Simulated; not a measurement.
## Na₂Au

**What was measured.** From “Na-Au intermetallic compounds formed under high pressure at room temperature”, 2011, arxiv:1107.1193, for a bulk crystal of Na2Au: lattice constant a 7.415 ± 0.005 Å; lattice constant c 5.522 ± 0.005 Å.

The results are compared with them further down.

Method: r²SCAN, scalar-relativistic; no spin polarisation; PAW, 500 eV, Γ-centred 6×6×6 mesh, 0.05 eV Gaussian smearing; PAW files: the program's generated set soft_2.

```
CELL_PARAMETERS angstrom
-3.67631 3.67631 2.77524
3.67631 -3.67631 2.77524
3.67631 3.67631 -2.77524
ATOMIC_POSITIONS crystal
Na 0.17468 0.67468 0.84935
Na 0.67468 0.82532 0.50000
Na 0.82532 0.32532 0.15065
Na 0.32532 0.17468 0.50000
Au 0.75000 0.75000 0.00000
Au 0.25000 0.25000 0.00000
```

The chain of runs began from a cell as deposited in COD, expanded in volume.

The cell above was scaled in volume, and shape and atoms were relaxed at each volume within its symmetry. Energies are counted from the cell above.

```csv
V (Å³/atom),ΔE (meV/atom),P (GPa)
24.01,3.3,1.17
24.51,?,?
25.01,0.0,0.01
25.51,0.8,-0.53
26.01,3.2,-1.00
26.76,9.3,-1.60
```

Task: Fill in the withheld row.

Result: ΔE (meV/atom): 0.8, P (GPa): 0.56.

Task: What do the points give for the equilibrium volume, the bulk modulus and its pressure derivative (third-order Birch–Murnaghan)?

Result: V0 = 24.98 Å³/atom, B0 = 26 GPa, B0′ isn't fixed: the energies give 3.8, and a fit of the pressures differs by over 0.35.

B0·V0 = 26.4 GPa × 24.98 Å³ = 4.12 eV/atom sets the scale: near the minimum ΔE ≈ ½ B0 V0 x², with x = V/V0 − 1, and a pressure of 0.26 GPa squeezes the volume by about 1 %. At the ends of the curve: x = −3.9 % predicts 3.2 meV/atom and the run gives 3.3; x = +7.1 % predicts 10.4 meV/atom and the run gives 9.3. The lopsidedness is anharmonic: atoms resist being pushed together more than being pulled apart.

**Against experiment.** Measured lattice constant a of Na2Au: 7.415 Å (quoted in “Na-Au intermetallic compounds formed under high pressure at room temperature”, 2011, arxiv:1107.1193). This calculation gives 7.353 Å (-0.8 %). A measured lattice constant c of Na2Au is 5.522 Å (quoted in “Na-Au intermetallic compounds formed under high pressure at room temperature”, 2011, arxiv:1107.1193); the calculated 5.550 Å misses it by +0.5 %. The calculation is for a static lattice, without zero-point motion or thermal expansion.

Scalar-relativistic only: spin–orbit splittings of the heavy atoms' levels are missing.

Wall time of the runs with 6 atoms in the input, where recorded: r2SCAN fixed-volume relaxation (5 runs), 17 to 20 s each; r2SCAN single point, 46 s. They ran on 4 threads of Arm Neoverse V2. Launch command: `dft run input.yaml --threads 4 --pin off --max-ram 7168MiB --backend cpu --events-out ev --progress --plain --runs-dir out`. The times give a sense of scale, and aren't a controlled comparison. The hosts were shared, and the program was a development build.
